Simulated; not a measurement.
Input and command of a calculation (plane waves; scalar-relativistic PAW potentials unless the input names others):

```yaml
crystal:
  lattice:
    - [6.5527429129, -1.8338718678, 0.0093379995]
    - [6.5527429129, 1.8338718678, 0.0093379995]
    - [-2.0640899606, 0.0, 7.0410325574]
  atoms:
    - { symbol: Ca, position: [0.4997758551, 0.4997758551, 0.2497162586] }
    - { symbol: Ca, position: [0.5002241449, 0.5002241449, 0.7502837414] }
    - { symbol: Mg, position: [0.1819628305, 0.1819628305, 0.0914331232] }
    - { symbol: Mg, position: [0.8184665448, 0.8184665448, 0.4096824094] }
    - { symbol: Mg, position: [0.1815334552, 0.1815334552, 0.5903175906] }
    - { symbol: Mg, position: [0.8180371695, 0.8180371695, 0.9085668768] }
basis:
  ecutwfc: 420
kpoints:
  mp_grid: { grid: [12, 12, 6] }
hamiltonian:
  xc: pbe
scf:
  occupations: { method: fixed }
  max_iter: 80
output:
  forces: true
  eigenvalues: true
  stress: true
```

```bash
dft run input.yaml --threads 1 --pin off --max-ram 2560MiB --backend cpu --events-out ev --progress --plain --runs-dir out
```

Abridged log:
```
Basis set: ecut = 420 eV, 3329 PW (Γ), exchange–correlation on 96×96×100 points (8 copies of the dense FFT grid, shifted against one another)
Bands: 36, of which v1, the nominal top of the filled ones, is band 30 counted from 1 (29 counted from 0)
Symmetry: 4 space group operations
k-points: 242 of 864
SCF iter   1: F=—  HF=-11328.997875 eV  |F-HF|=—  |Δ(HF+E_count)|=         —  Δρ=1.74e-3  dr2=2.22e-2  ethr=1.77e-3  ⟨swp⟩=4.7  Hψ=34013  notcnv=0  defer=831
SCF iter   2: F=—  HF=-11328.995284 eV  |F-HF|=—  |Δ(HF+E_count)|=   2.59e-3  Δρ=9.95e-4  dr2=5.17e-3  ethr=3.69e-5  ⟨swp⟩=2.2  Hψ=11632  notcnv=0  defer=964
SCF iter   3: F=—  HF=-11328.994576 eV  |F-HF|=—  |Δ(HF+E_count)|=   7.08e-4  Δρ=2.91e-4  dr2=2.81e-4  ethr=8.62e-6  ⟨swp⟩=2.4  Hψ=10162  notcnv=0  defer=967
SCF iter   4: F=—  HF=-11328.994544 eV  |F-HF|=—  |Δ(HF+E_count)|=   3.17e-5  Δρ=6.83e-5  dr2=1.25e-5  ethr=4.68e-7  ⟨swp⟩=2.7  Hψ=13636  notcnv=0  defer=905
SCF iter   5: F=—  HF=-11328.994641 eV  |F-HF|=—  |Δ(HF+E_count)|=   9.66e-5  Δρ=1.71e-5  dr2=2.05e-6  ethr=2.09e-8  ⟨swp⟩=2.4  Hψ=15162  notcnv=0  defer=603
SCF iter   6: F=—  HF=-11328.994640 eV  |F-HF|=—  |Δ(HF+E_count)|=   2.84e-7  Δρ=4.73e-6  dr2=1.15e-7  ethr=3.42e-9  ⟨swp⟩=2.0  Hψ=9506  notcnv=0  defer=600
SCF iter   7: F=-11328.994640 eV  HF=-11328.994640 eV  |F-HF|=1.51e-10  |Δ(HF+E_count)|=   1.56e-8  Δρ=8.71e-7  dr2=1.92e-9  ethr=1.67e-10  ⟨swp⟩=14.0  Hψ=49012  notcnv=0
SCF 1 converged in 7 iterations: F = -11328.994640 eV  dr2 = 1.92e-9
SCF converged after 7 iterations
Free energy (F): -11328.994640 eV
Harris-Foulkes:  -11328.994640 eV  (|F-HF|=1.51e-10)
Internal energy: -11328.994640 eV  (E = F + TS)
E sigma→0 (E₀):  -11328.994640 eV
Fermi energy:    6.287301 eV
--- Forces (eV/Å), atoms counted from 1 ---
  atom   1  Ca    -0.00266062     0.00000000     0.00191586
  atom   2  Ca     0.00266062     0.00000000    -0.00191586
  atom   3  Mg     0.07750923     0.00000000     0.05348413
  atom   4  Mg    -0.07679330     0.00000000    -0.05214860
  atom   5  Mg     0.07679330     0.00000000     0.05214860
  atom   6  Mg    -0.07750923     0.00000000    -0.05348413
--- Stress (GPa, compression-positive) ---
       -0.508385       0.000000      -0.343266
        0.000000      -0.354734       0.000000
       -0.343266       0.000000       1.053163
  P = ⅓ Tr σ = 0.0633 GPa (0.633 kbar)
```

Question: What is wrong with this input?

Answer: The fault is fixed occupations on a metal: they fill the same number of bands at every k-point, while the true filling differs from point to point (scf.occupations: {"method": "gaussian", "width": 0.1} → {"method": "fixed"}, the first being the value of the sound run). Setting it back cures it. The run converged all the same, with an energy at zero smearing 47.34 meV/atom above the reference's, pressure 0.06 GPa, largest force 0.094 eV/Å, no gap on the mesh, so convergence alone doesn't show that an input is right. A reference run on usual settings, whose relaxation ended at this geometry, converged, and the end of its own relaxation has pressure 0.00 GPa, largest force 0.001 eV/Å, no gap on the mesh.

The run took 89 s on 1 thread of Intel(R) Xeon(R) Platinum 8259CL CPU @ 2.50GHz (Skylake/Cascade Lake), on a shared host, peak memory 1.1 GiB.